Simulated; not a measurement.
**MgZn2P2O8: Field gradients at the nuclei**

The cell is a Materials Project structure (computed, not necessarily an observed phase), atoms as given.

Space group P2_1/c (No. 14); a = 5.1342, b = 8.4071, c = 8.8388 Å, β = 120.06°.

| site | Wyckoff | site symmetry | x | y | z |
| --- | --- | --- | --- | --- | --- |
| Mg | 2a | -1 | 0.0000 | 0.0000 | 0.0000 |
| Zn | 4e | 1 | 0.0361 | 0.3617 | 0.1203 |
| P | 4e | 1 | 0.3372 | 0.6918 | 0.3009 |
| O11 | 4e | 1 | 0.6824 | 0.6999 | 0.3799 |
| O15 | 4e | 1 | 0.1820 | 0.8591 | 0.2428 |
| O19 | 4e | 1 | 0.2066 | 0.5791 | 0.1384 |
| O23 | 4e | 1 | 0.2584 | 0.6281 | 0.4362 |

One atom of each set is listed.

The numbers come from a DFT calculation (r2SCAN, plane waves and PAW, scalar-relativistic, 500 eV cutoff, Γ-centred 5×3×3 k-points, Fermi–Dirac smearing 0.02 eV).

V_zz is the principal component of the electric field gradient with the largest magnitude, η = (V_xx − V_yy)/V_zz and C_Q = eQV_zz/h. ν_Q = 3|C_Q|/[2I(2I − 1)].

²⁵Mg: I = 5/2, Q = 199.4 mb; Zn-67: I = 5/2, Q = 122.0 mb; 17O: I = 5/2, Q = -25.58 mb. Q values from Pyykkö, Mol. Phys. 116, 1328 (2018).

```
site  atoms                                                          first shell  C_Q (MHz)     η  ν_Q (MHz)
  Mg      2                                                   6 O at 2.00–2.21 Å      -10.5  0.20       1.57
  Zn      4                                                   5 O at 1.98–2.37 Å       13.1  0.49       1.96
 O11      4                        1 P at 1.55 Å, 1 Zn at 1.98 Å, 1 Mg at 2.21 Å      -6.16  0.63      0.924
 O15      4                        1 P at 1.57 Å, 1 Zn at 2.02 Å, 1 Mg at 2.21 Å      -5.53  0.74      0.830
 O19      4                                   1 P at 1.56 Å, 2 Zn at 2.00–2.04 Å      -5.81  0.84      0.871
 O23      4  1 P at 1.54 Å, 1 Mg at 2.00 Å, angle 151°; also 2 Zn at 2.37–3.31 Å      -5.66  0.22      0.850
```

At O11 V_zz points along its shortest bond, to P (within 7°). At O23 V_zz points along the shorter of its two bonds, to P (within 5°).

P has no stable isotope with a ground-state quadrupole moment in the table, so these sites are left out.

At this cell the r2SCAN pressure is -5 GPa, so with r2SCAN the cell would shrink if it were relaxed. The entry's cell may itself be off. The largest force is 0.6 eV/Å, so the atoms aren't at the calculated equilibrium and relaxing them would move these values. With these PAW files V_zz is typically within 2 to 3 % of all-electron values, but misses above 10 % occur on Zn.

The run took 2.6 min of wall time (2.6 min of CPU time) and 1.6 GiB at its peak, on 1 thread of Arm Neoverse V1 (aarch64; 8 cores open to the job, memory cap 2.5 GiB, no GPU), a shared host with a load of 0.6 a core.
